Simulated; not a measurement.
ZnCdSe₂ (P-4m2) from a database structure was relaxed with 5 functionals in a PAW code, cell and atoms free, the symmetry of the start kept (meshes: PBE 6×6×4, r2SCAN 6×6×4, PBEsol 6×6×4, LDA 6×6×4, HSE06 4×4×4). Spin-unpolarised throughout; all numbers are computed.

The PBEsol result:
```
CELL_PARAMETERS angstrom
4.12366 0.00000 0.00000
0.00000 4.12366 0.00000
0.00000 0.00000 5.90511
ATOMIC_POSITIONS crystal
Zn 0.50000 0.50000 0.50000
Cd 0.00000 0.00000 0.00000
Se 0.00000 0.50000 0.72671
Se 0.50000 0.00000 0.27329
```

The symmetry is P-4m2 (No. 115, tetragonal); conventional cell a = 4.124 Å, c = 5.905 Å, 25.10 Å³ an atom. Zn has 4 Se at 2.46 Å; Cd has 4 Se at 2.62 Å; Se has 2 Zn at 2.46 Å and 2 Cd at 2.62 Å.

Problem. Order the functionals by the relaxed volume, smallest first.
A. r2SCAN
B. PBE
C. HSE06
D. PBEsol
E. LDA

Solution. E (24.21 Å³/atom), D (25.10 Å³/atom), A (25.65 Å³/atom), C (25.98 Å³/atom), B (26.50 Å³/atom).

Problem. What lattice does LDA give?

Solution. a = 4.074 Å, c = 5.834 Å; the volume differs by -3.6 % from PBEsol's. Zn has 4 Se at 2.43 Å; Cd has 4 Se at 2.59 Å; Se has 2 Zn at 2.43 Å and 2 Cd at 2.59 Å.

Problem. What lattice does r2SCAN give?

Solution. a = 4.150 Å, c = 5.957 Å; the volume differs by +2.2 % from PBEsol's. Zn has 4 Se at 2.47 Å; Cd has 4 Se at 2.64 Å; Se has 2 Zn at 2.47 Å and 2 Cd at 2.64 Å.

Problem. Held at the r2SCAN cell, what mean stress do LDA and PBE find, and does its sign point to their own minimum?

Solution. Yes. LDA -3.25 GPa, and its relaxed volume is -5.6 % from r2SCAN's; PBE +1.77 GPa, and its relaxed volume is +3.3 % from r2SCAN's. Compression counts positive, so a positive stress asks for a larger cell.

Wall times with 4 atoms in the input: LDA single point, 3.2 s; PBE band structure, 6.1 s; PBE relaxation, 13 s; PBEsol relaxation, 15 s; LDA relaxation, 17 s; r2SCAN relaxation, 26 s; HSE06 relaxation, 2.8 min. They ran on 2 threads of Intel Xeon 6975P-C (Granite Rapids). Launch command: `dft run input.yaml --threads 2 --pin off --max-ram 2211MiB --backend cpu --events-out ev --progress --plain --runs-dir out`. Each time covers all that its run computed. The hosts were shared, so the times are rough. The program was a development build.
